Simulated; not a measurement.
# TaP (I4_1md): a series of runs

Runs on TaP. Level: PBEsol. Tasks: band structure.

All numbers are computed with an electronic-structure code; they aren't measurements. Logs are shortened: lines on timing, memory, paths and dates and some standing lists are left out, and cuts for length are marked.

**1. The crystal as given**

The structure is tetragonal, space group I4_1md (No. 109). Conventional cell: a = 3.325 Å, b = 3.325 Å, c = 11.401 Å, α = 90.00°, β = 90.00°, γ = 90.00°. Ta (site symmetry 2mm) has 6 P at 2.53 to 2.54 Å as nearest neighbours. P (site symmetry 2mm) has 6 Ta at 2.53 to 2.54 Å as nearest neighbours.

The cell is a database's computed one.

**2. Band structure, PBEsol**

input.yaml

```yaml
crystal:
  lattice:
    - [-1.6624996, 1.6624996, 5.70069652]
    - [1.6624996, -1.6624996, 5.70069652]
    - [1.6624996, 1.6624996, -5.70069652]
  atoms:
    - { symbol: Ta, position: [0.74958442, 0.74958442, 0.0] }
    - { symbol: Ta, position: [0.49958442, 0.99958442, 0.5] }
    - { symbol: P, position: [0.16641757, 0.16641757, 0.0] }
    - { symbol: P, position: [0.91641757, 0.41641757, 0.5] }
kpoints:
  mp_grid: { grid: [8, 8, 8] }
  band_path:
    path:
      - [0.0, 0.0, 0.0]
      - [-0.5, 0.5, 0.0]
      - [-0.5, 0.5, -0.0425243085]
      - [-0.2712621542, 0.2712621542, -0.2712621542]
      - [0.0, 0.0, 0.0]
      - [0.5, 0.5, -0.5]
      - [0.2712621542, 0.7287378458, -0.7287378458]
      - [0.0, 0.5, -0.5]
    npoints: 6
scf:
  occupations: { method: fermi_dirac, width: 0.05 }
hamiltonian:
  xc: pbesol
  pseudopotentials: { kind: all_electron, lapw: { basis_error: 0.002 } }
output:
  forces: true
  stress: true
  eigenvalues: true
```

Potentials or basis: all-electron LAPW, scalar-relativistic.

Started as:

```bash
dft run input.yaml --threads 2 --pin off --max-ram 8192MiB --backend cpu --events-out ev --progress --plain --runs-dir out
```

Standard output:

```text
Warning: RAYON_NUM_THREADS=2 ignored (pool sized by the plan → 2); use --threads N
LAPW: plane waves up to 7.855 Å⁻¹, error target 2.0e-3 eV per atom; small_component_spin mean_spin; P in spheres of 1.081 Å, 13 of its electrons in bands, Dirac shells []; Ta in spheres of 1.445 Å, 37 of its electrons in bands, Dirac shells [] (how accurate: hamiltonian.pseudopotentials.lapw.basis_error, Limitations)
Engine: dft, x86_64-unknown-linux-gnu
Pseudopotentials: kind: all_electron
Pseudopotential: Ta, LAPW, valence charge 37, lapw/all_electron/scalar/gaussian/Ta, Koelling and Harmon's equation, gaussian nucleus
Pseudopotential: P, LAPW, valence charge 13, lapw/all_electron/scalar/gaussian/P, Koelling and Harmon's equation, gaussian nucleus
Functional definition: PBEsol
  exchange = pbesol_x
  correlation = pbesol_c
Crystal: 4 atoms, lattice volume = 63.025 Å³
Basis set: ecut = 235.09834711699608 eV, 519 PW (Γ), FFT grids on a1+a3, a2+a3, a3, exchange–correlation at level 2
Bands: 60, of which v1, the nominal top of the filled ones, is band 50 counted from 1 (49 counted from 0)
Symmetry: 8 space group operations
Space group: I41md (ITA 109), of the structure as read, at distance tolerance 4.0e-5 Å
k-points: 59 of 512 (time reversal used)
Non-local potential: Ta, projectors of the file, none
Non-local potential: P, projectors of the file, none
Initial density: superposition of atomic densities (chi_scale 0.1, normalization cell, long waves kept (reshape's long-wave potential 0.00 eV rms))
Initial wavefunctions: plane waves of lowest kinetic energy (no species holds an atomic orbital)
Functional: x = pbesol(κ = 0.804, μ = 0.12345679012345678), c = pbesol(β = 0.046)
iter 1 solved again at ethr=8.99e-4 eV; its pass at ethr=1.00e-1 eV (dr2=8.99e-1 eV) is discarded
SCF iter   1: F=—  HF=-867478.089162 eV  |F-HF|=—  |Δ(HF+E_count)|=         —  Δρ=3.54e-2  dr2=9.01e-1  ethr=8.99e-4  ⟨swp⟩=2.1  Hψ=22224  notcnv=0
preconditioner: auto → Kerker (q_TF=auto, 2.946 Å⁻¹)  [metal: Δε(μ)=0.044 eV  Ē_g=21.367 eV  σ=0.050 eV  W_gap=0.21  n_scr=32 (ndim 8)  ℏωp=36.2 eV  f_vac=0.000  D(μ)=0.67/eV (n_scr^D=2)]
SCF iter   2: F=—  HF=-867477.614582 eV  |F-HF|=—  |Δ(HF+E_count)|=   4.75e-1  Δρ=1.63e-2  dr2=1.44e-1  ethr=8.99e-4  ⟨swp⟩=2.1  Hψ=10863  notcnv=0
SCF iter   3: F=—  HF=-867477.580076 eV  |F-HF|=—  |Δ(HF+E_count)|=   3.45e-2  Δρ=1.20e-2  dr2=9.30e-2  ethr=1.44e-4  ⟨swp⟩=2.0  Hψ=10285  notcnv=0
SCF iter   4: F=—  HF=-867477.563583 eV  |F-HF|=—  |Δ(HF+E_count)|=         —  Δρ=5.90e-3  dr2=2.50e-2  ethr=9.30e-5  ⟨swp⟩=2.0  Hψ=10200  notcnv=0
the basis was enlarged: its passes take 198.9 KiB over the memory plan, 2 of 2 planned eigensolver slots
iter 5 solved again at ethr=1.86e-6 eV; its pass at ethr=2.50e-5 eV (dr2=1.86e-3 eV) is discarded
SCF iter   5: F=—  HF=-867477.558670 eV  |F-HF|=—  |Δ(HF+E_count)|=   4.91e-3  Δρ=1.55e-3  dr2=1.86e-3  ethr=1.86e-6  ⟨swp⟩=2.0  Hψ=17598  notcnv=0
SCF iter   6: F=—  HF=-867477.558429 eV  |F-HF|=—  |Δ(HF+E_count)|=   2.41e-4  Δρ=5.24e-4  dr2=1.34e-4  ethr=1.86e-6  ⟨swp⟩=2.0  Hψ=10284  notcnv=0
SCF iter   7: F=—  HF=-867477.558436 eV  |F-HF|=—  |Δ(HF+E_count)|=   7.20e-6  Δρ=1.69e-4  dr2=1.75e-5  ethr=1.34e-7  ⟨swp⟩=2.0  Hψ=10284  notcnv=0
SCF iter   8: F=—  HF=-867477.558436 eV  |F-HF|=—  |Δ(HF+E_count)|=   7.03e-7  Δρ=3.15e-5  dr2=1.03e-6  ethr=1.75e-8  ⟨swp⟩=2.0  Hψ=10284  notcnv=0
SCF iter   9: F=—  HF=-867477.558435 eV  |F-HF|=—  |Δ(HF+E_count)|=   1.90e-7  Δρ=1.17e-5  dr2=1.24e-7  ethr=1.03e-9  ⟨swp⟩=2.0  Hψ=10284  notcnv=0
SCF iter  10: F=-867477.558435 eV  HF=-867477.558435 eV  |F-HF|=5.10e-8  |Δ(HF+E_count)|=   1.63e-9  Δρ=6.24e-6  dr2=4.82e-8  ethr=1.24e-10  ⟨swp⟩=2.0  Hψ=10284  notcnv=0
SCF 1 converged in 10 iterations: F = -867477.558435 eV  dr2 = 4.82e-8
NSCF: frozen V_eff on 43 k-points
SCF converged after 10 iterations
Free energy (F): -867477.558435 eV
Harris-Foulkes:  -867477.558435 eV  (|F-HF|=5.10e-8)
Internal energy: -867477.552389 eV  (E = F + TS)
E sigma→0 (E₀):  -867477.555412 eV
Entropy (-TS):   -0.006047 eV (-1.512 meV/atom)
Fermi energy:    20.039477 eV
--- Per-component energies (eV) ---
  E_band       = -5766.720390
  E_kinetic    = 966152.507745
  E_xc         = -18228.234003
  E_electrostatic = -1815401.826130  (all electrons and nuclei)
  E_smearing   = -0.006047  (= −TS)
  E_closure    = 0.000000  (closes the sum)
  E_atoms      = -867441.026882  (free atoms, spherical and without spin; not in F)
  Σ components = -867477.558435   (vs F -867477.558435, Δ=0.00e0)
  Basis errors (estimates in eV, not in F): energy 7.3e-4 per atom: plane waves 6.4e-4 (3.5e-4 summed), levels above the bands 3.2e-69, relativity 5.9e-8, radial functions 8.8e-5, core shells 9.8e-7; eigenvalues (radial functions only) 2.8e-6; not estimated: angular momenta, meshes, grids; target (lapw.basis_error) 2.0e-3; muffin-tin radii P 1.081 Å, Ta 1.445 Å
--- Forces (eV/Å), atoms counted from 1 ---
  atom   1  Ta     0.00000000    -0.00000000    -0.01460923
  atom   2  Ta     0.00000000    -0.00000000    -0.01460923
  atom   3  P      0.00000000     0.00000000     0.01461253
  atom   4  P     -0.00000000     0.00000000     0.01461253
  max |Σ_I F_I| component: 6.60e-6 eV/Å
--- Stress (GPa, compression-positive) ---
       -4.108146       0.000000      -0.000000
        0.000000      -4.108146       0.000000
       -0.000000       0.000000      -4.251816
  P = ⅓ Tr σ = -4.1560 GPa (-41.560 kbar)
--- Band table (eV; the first three rows and the last of 59) ---
  k-point 0: bands = ["-196.7131", "-196.7131", "-196.7097", "-196.7097", "-196.7059", "-196.7059", "-196.6942", "-196.6942", "-196.6929", "-196.6929", "-147.8438", "-147.8438", "-98.5845", "-98.5844", "-98.5799", "-98.5799", "-98.5742", "-98.5742", "-47.9319", "-47.9160", "-14.6320", "-14.4807", "-14.4807", "-14.3414", "-14.3414", "-14.3004", "0.2109", "0.2138", "0.2185", "0.2185", "0.2219", "0.2219", "0.2271", "0.2274", "0.2274", "0.2352", "0.2418", "0.2496", "0.2565", "0.2565", "6.3640", "9.1710", "12.9981", "16.6586", "17.5286", "17.5286", "17.5345", "18.0488", "18.4307", "18.4307", "21.0870", "22.0327", "22.6078", "23.2290", "23.3930", "23.3930", "24.3979", "24.3979", "25.1499", "25.9988"]
  k-point 1: bands = ["-196.7131", "-196.7131", "-196.7097", "-196.7097", "-196.7059", "-196.7059", "-196.6942", "-196.6942", "-196.6929", "-196.6929", "-147.8438", "-147.8438", "-98.5845", "-98.5844", "-98.5799", "-98.5799", "-98.5742", "-98.5742", "-47.9291", "-47.9145", "-14.6159", "-14.5156", "-14.5064", "-14.3760", "-14.3680", "-14.2989", "0.2127", "0.2150", "0.2186", "0.2187", "0.2212", "0.2213", "0.2258", "0.2267", "0.2276", "0.2343", "0.2436", "0.2506", "0.2553", "0.2553", "6.8238", "9.3454", "13.2601", "15.9930", "16.8791", "16.9999", "17.0867", "18.0010", "18.7690", "18.9166", "20.4637", "20.9463", "22.5705", "23.1122", "23.7901", "24.1794", "24.4035", "25.1494", "26.5878", "27.8938"]
  k-point 2: bands = ["-196.7131", "-196.7131", "-196.7097", "-196.7097", "-196.7059", "-196.7059", "-196.6942", "-196.6942", "-196.6929", "-196.6929", "-147.8438", "-147.8438", "-98.5844", "-98.5844", "-98.5799", "-98.5799", "-98.5742", "-98.5742", "-47.9223", "-47.9112", "-14.6110", "-14.5943", "-14.5323", "-14.4469", "-14.4258", "-14.3100", "0.2161", "0.2167", "0.2173", "0.2189", "0.2206", "0.2212", "0.2247", "0.2265", "0.2277", "0.2321", "0.2473", "0.2515", "0.2530", "0.2539", "7.9758", "9.5930", "14.1704", "14.5446", "15.3645", "16.3259", "16.3383", "17.8525", "19.1440", "19.3600", "20.1717", "21.1815", "22.1053", "23.8646", "24.4382", "24.7764", "24.9179", "26.4301", "27.1934", "27.5258"]
  k-point 58: bands = ["-196.7131", "-196.7131", "-196.7097", "-196.7097", "-196.7059", "-196.7059", "-196.6942", "-196.6942", "-196.6929", "-196.6929", "-147.8438", "-147.8438", "-98.5844", "-98.5844", "-98.5799", "-98.5799", "-98.5742", "-98.5742", "-47.9240", "-47.9240", "-14.4869", "-14.4869", "-14.4688", "-14.4688", "-14.3350", "-14.3350", "0.2111", "0.2111", "0.2196", "0.2196", "0.2218", "0.2218", "0.2251", "0.2251", "0.2312", "0.2312", "0.2473", "0.2473", "0.2580", "0.2580", "7.4680", "7.4680", "15.4523", "15.4523", "16.9879", "16.9879", "17.0583", "17.0583", "19.1715", "19.1715", "21.5233", "21.5233", "22.8214", "22.8214", "23.7012", "23.7012", "24.8145", "24.8145", "26.6177", "26.6177"]
```

It took 54 s on 2 threads of Intel Xeon Platinum 8259CL at 2.50GHz (Skylake/Cascade Lake), shared host; peak memory 0.61 GiB.

Results:

```yaml
Free_energy: -867477.5584 eV
Pressure: -4.2 GPa
Largest_force: 0.015 eV/Å
Band_gap_along_the_path: none (metal or under the smearing width)
```

Forces in eV/Å, atoms in the order of the input:
```
Ta   0.000  0.000 -0.015
Ta   0.000  0.000 -0.015
P    0.000  0.000  0.015
P    0.000  0.000  0.015
```

Stress tensor (GPa, compression positive):
```
-4.11  0.00  0.00
 0.00 -4.11  0.00
 0.00  0.00 -4.25
```

Levels at the corners of the path, in eV from the Fermi level:
| point | band 48 | band 49 | band 50 | band 51 | band 52 | band 53 |
| --- | --- | --- | --- | --- | --- | --- |
| Γ | -1.99 | -1.61 | -1.61 | 1.05 | 1.99 | 2.57 |
| X | -3.25 | -1.00 | -1.00 | 3.46 | 3.46 | 3.63 |
| Y | -3.22 | -1.03 | -1.03 | 3.20 | 3.20 | 3.53 |
| S | -2.50 | -1.86 | -0.14 | 0.06 | 1.94 | 2.50 |
| Γ | -1.99 | -1.61 | -1.61 | 1.05 | 1.99 | 2.57 |
| Z | -2.98 | -0.87 | -0.87 | 1.48 | 1.48 | 2.78 |
| S1 | -2.50 | -1.86 | -0.14 | 0.06 | 1.94 | 2.50 |
| N | -2.38 | -1.75 | -0.27 | 0.12 | 1.51 | 2.54 |

Caveat: the k mesh is thin for a metal, which can move the energy by tens of meV per atom; spin-orbit coupling is left out, which moves the levels of the heavy elements.

**3. Band structure, PBEsol, spin-orbit coupling, no magnetisation**

Changes to input.yaml since step 2:

```diff
@@ -28,2 +28,5 @@
   pseudopotentials: { kind: all_electron, lapw: { basis_error: 0.002 } }
+magnetization:
+  noncollinear: true
+  spin_orbit: true
 output:
```

Potentials or basis: all-electron LAPW, relativistic spinors.

Started as:

```bash
dft run input.yaml --threads 2 --pin off --max-ram 8192MiB --backend cpu --events-out ev --progress --plain --runs-dir out
```

Wall time 4.4 min (2 threads of Intel Xeon Platinum 8259CL at 2.50GHz (Skylake/Cascade Lake), shared host); peak memory 1.6 GiB.

The run converged. Its results:

- Free energy: -868640.7603 eV
- Pressure: -4.3 GPa
- Largest force: 0.018 eV/Å
- Band gap along the path: none (metal or under the smearing width)

Forces on the atoms (eV/Å):
```
Ta   0.000  0.000 -0.018
Ta   0.000  0.000 -0.018
P    0.000  0.000  0.018
P    0.000  0.000  0.018
```

Stress tensor (GPa, compression positive):
```
-4.31  0.00  0.00
 0.00 -4.31  0.00
 0.00  0.00 -4.39
```

Levels at the corners of the path, in eV from the Fermi level:
```csv
point,band 97,band 98,band 99,band 100,band 101,band 102,band 103,band 104
Γ,-1.68,-1.68,-1.58,-1.58,1.05,1.05,1.99,1.99
X,-1.09,-1.09,-0.98,-0.98,3.30,3.30,3.43,3.43
Y,-1.12,-1.12,-1.01,-1.01,3.06,3.06,3.24,3.24
S,-1.91,-1.85,-0.30,-0.07,0.05,0.14,1.87,1.95
Γ,-1.68,-1.68,-1.58,-1.58,1.05,1.05,1.99,1.99
Z,-0.91,-0.91,-0.91,-0.91,1.47,1.47,1.47,1.47
S1,-1.91,-1.85,-0.30,-0.07,0.05,0.14,1.87,1.95
N,-1.78,-1.78,-0.31,-0.31,0.15,0.15,1.48,1.48
```

Caveat: the k mesh is thin for a metal, which can move the energy by tens of meV per atom.
